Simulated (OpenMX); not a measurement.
Crystal: PbO (Litharge).

```
CELL_PARAMETERS angstrom
3.99000 0.00000 0.00000
0.00000 3.99000 0.00000
0.00000 0.00000 5.01000
ATOMIC_POSITIONS crystal
Pb 0.50000 0.00000 0.76000
Pb 0.00000 0.50000 0.24000
O 0.50000 0.50000 0.00000
O 0.00000 0.00000 0.00000
```

Base run:

| Property | Result |
| --- | --- |
| Program | OpenMX 3.8.5 |
| Functional | PBE |
| Potentials or basis | OpenMX 2013 PBE set, Pb8.0-s3p2d2f1, O6.0-s2p2d1, grid cutoff 500 Ry |
| k mesh | 5 × 5 × 5 |
| Occupations | fermi-dirac, width 0.05 eV |
| Spin | no spin polarisation |

Its results: pressure 4.2 GPa; largest force 0.363 eV/Å.

The run is repeated on the same cell with these changes: potentials or basis from OpenMX 2013 PBE set, Pb8.0-s3p2d2f1, O6.0-s2p2d1, grid cutoff 500 Ry to OpenMX 2013 PBE set, Pb8.0-s3p2d2, O6.0-s2p2, grid cutoff 500 Ry. What comes out?

Pressure 7.3 GPa; largest force 0.856 eV/Å.

Caveats: the basis of atomic orbitals isn't converged, which shifts pressures, moduli and gaps.

Timing: of two timed runs behind this (PBE band structure; inputs of 4 atoms), the shorter took 3.7 min of wall time and the longer 7.4 min, on one thread of Intel Xeon 6975P-C (Granite Rapids). Launch command: `openmx PbO.dat -nt 1 > PbO.std`. The hosts were shared with other jobs, which can slow a run.
